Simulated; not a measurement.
# Does KCaCl3 in Pm-3m form from CaCl2 and KCl?

Plane-wave DFT with scalar-relativistic PAW potentials, cutoff 420 eV, Γ-centred meshes chosen by cell and gap, Gaussian smearing with energies taken to zero width. Every cell was relaxed (cell and atoms) in a run of its own, within the symmetry of its start. Functional: PBEsol.

The ternary relaxed to Pm-3m, 5 atoms in the computed cell, a = 5.306 Å; sites (symmetry × multiplicity) K m-3m × 1, Ca m-3m × 1, Cl 4/mm.m × 3.

Total energies hold large constants for each element; a whole number of eV per atom of each element is taken off below, which cancels in a balanced reaction.

```csv
compound,lowest structure computed,structures tried,V (Å³/atom),gap on mesh (eV),"E (eV per formula unit, common shift removed)"
KCaCl3,Pm-3m,1,29.87,4.74,-10.1909
CaCl2,Pnnm,3,27.35,5.36,-6.5519
KCl,Fm-3m,2,30.41,5.10,-3.7412
```

Q: Balance the reaction and work out its energy at 0 K.

A: The balance is CaCl2 + KCl → KCaCl3. ΔE = 0.102 eV per formula unit, 20 meV/atom, and the volume changes by 4.5 %. This form of the ternary lies above these binaries, so at 0 K it is at best metastable, by at least this much: a few tens of meV per atom are within reach of entropy at synthesis temperatures (k_BT is 86 meV at 1000 K), though mixing entropy favours a disordered solid solution, not this ordered cell. Against the elements it is bound by 2.26 eV/atom, 111 times the size of this reaction energy: the binaries together are bound more strongly still, and stability is decided by the small difference. A lower form of a binary that wasn't tried would raise the value, and a lower form of the ternary would lower it.

Run times: 6 timed runs behind this took 0.71 to 66 s of wall time each (median 4 s), on 1 to 4 threads of Arm Neoverse V1 or Intel Xeon at 2.5 GHz (Skylake/Cascade Lake), where recorded. Launch command of the longest: `dft run input.yaml --threads 1 --pin off --max-ram 2560MiB --backend cpu --events-out ev --progress --plain --runs-dir out`. Some hosts were shared with other jobs. The program was a development build.
